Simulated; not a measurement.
The system is FeI2.

```
I Fe
1.0
     4.04000    0.00000    0.00000
    -2.02000    3.49874    0.00000
     0.00000    0.00000    6.75000
I Fe
2 1
Cartesian
  2.0200 1.1662 5.0625
  0.0000 2.3325 1.6875
  0.0000 0.0000 0.0000
```

Base run:

* Program: an electronic-structure code
* Functional: PBEsol
* Potentials or basis: built-in PAW
* Cutoff: 420 eV (not typed: the program's choice for these potentials)
* k mesh: 8 × 8 × 4
* Occupations: fermi-dirac, width 0.05 eV
* Spin: no spin polarisation

Its results: pressure -9.6 GPa; largest force 2.028 eV/Å.

The run is repeated on the same cell with these changes: spin from no spin polarisation to collinear spin, random start. What comes out?

Pressure -3.7 GPa; net moment -4.00 μB per cell; site moments I -0.16; Fe -3.47 μB; largest force 0.758 eV/Å.

Caveats: the cell's inner coordinates are idealised or old, which leaves forces on the atoms; this functional lacks dispersion, which binds the layers, so the pressure and a relaxed spacing across them are unreliable; the PAW data sets come from PBE, with cores solved anew for the run's functional, which leaves a small shift of forces and pressure.

Of two timed runs behind this (PBEsol single point; inputs of 3 atoms), the shorter took 3.6 s of wall time and the longer 9.4 s, on 2 threads of Arm Neoverse V2. The hosts were shared, so the times are rough. The program was a development build.
